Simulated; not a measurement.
H₄NBr (started from an entry of an open crystallographic database) with hydrogen sites as listed, relaxed with r2SCAN+rVV10: space group P-43m (No. 215), cubic; conventional cell a = 3.986 Å, 10.55 Å³ an atom. H is surrounded by 1 N at 1.03 Å and 1 Br at 2.42 Å; Br is surrounded by 4 H at 2.42 Å; N is surrounded by 4 H at 1.03 Å. The primitive cell holds 6 atoms in 63.32 Å³. (Simulation; spin polarisation is off.)

Computed values: PBE gives a gap of 4.26 eV and PBE0 (25 % exact exchange) 6.20 eV; one over PBE's mean ε∞ is 0.320. HSE06 (4×4×4) gives a least gap of 5.50 eV and a least direct gap of 5.58 eV. In PBE's bands the lowest conduction level rises by 0.071 eV from Γ to the point 0.0788 1/Å along Γ–X; the direct gap at Γ is 4.34 eV. r2SCAN's ε∞ is 2.99.

(1) What is the density?

(2) Taking the gap as linear in the share of unscreened exchange, estimate the gap of the hybrid whose share is 1/ε∞.

(3) At what wavelength does absorption set in by HSE06, excitons left aside?

(4) Estimate the electron mass at Γ from the rise of PBE's conduction level.

(5) What refractive index and reflectivity at normal incidence follow, below the gap and above the phonons?

## Answers

(1) The cell holds 4 H, 1 Br, 1 N: M = 4×1.008 + 1×79.904 + 1×14.007 = 97.94 u in V = 63.32 Å³. ρ = 1.66054 × M/V = 1.66054 × 97.94/63.32 = 2.568 g/cm³, for the static r2SCAN+rVV10 lattice.

(2) The slope is (6.20 − 4.26)/0.25 = 7.76 eV per unit share, so E_g ≈ 4.26 + 7.76 × 0.320 = 6.74 eV. The run with that share gives 6.76 eV (4×4×4 mesh), +0.02 eV from the straight line.

(3) λ = 1239.84 eV nm/E: 225 nm for the least gap, where it needs phonons and is weak, and 222 nm for direct transitions. That lies in the ultraviolet, so by this gap the crystal is transparent to visible light.

(4) A parabola gives m*/mₑ = (ħ²/2mₑ) k²/ΔE = 3.810 × 0.0788²/0.071 = 0.333. The band flattens away from Γ; with E(1 + E/E_g) = ħ²k²/2m* the mass at the edge is 0.333/(1 + 0.071/4.34) = 0.328 (1/E_g is only a rough value for the bending). It is PBE's mass, and a gap that is too small makes it too light.

(5) n = √2.99 = 1.729; R = ((n − 1)/(n + 1))² = (0.729/2.729)² = 7.1 % a face.

Spin-orbit coupling is left out.

The meshes of the hybrids are coarse, so their gaps aren't converged to the digits shown.

For a response run the program warns that the ground state's bands aren't all converged, so ε∞ carries an extra error.

Timing: 9 timed runs behind this (inputs of 6 atoms) took 0.89 to 22 s of wall time each (median 10 s), on 2 threads of AMD EPYC 7R13 (Zen 3), plus one NVIDIA H100 GPU for 5 of the runs. Among them: PBE band structure, 1.5 s on 2 threads; HSE06 single point, 7 s on one NVIDIA H100 GPU, with 2 threads; r2SCAN+rVV10 relaxation, 10 s on 2 threads; PBE0 single point, 11 s on one NVIDIA H100 GPU, with 2 threads. Each time covers all that its run computed. The hosts were shared with other jobs. The program was a development build.
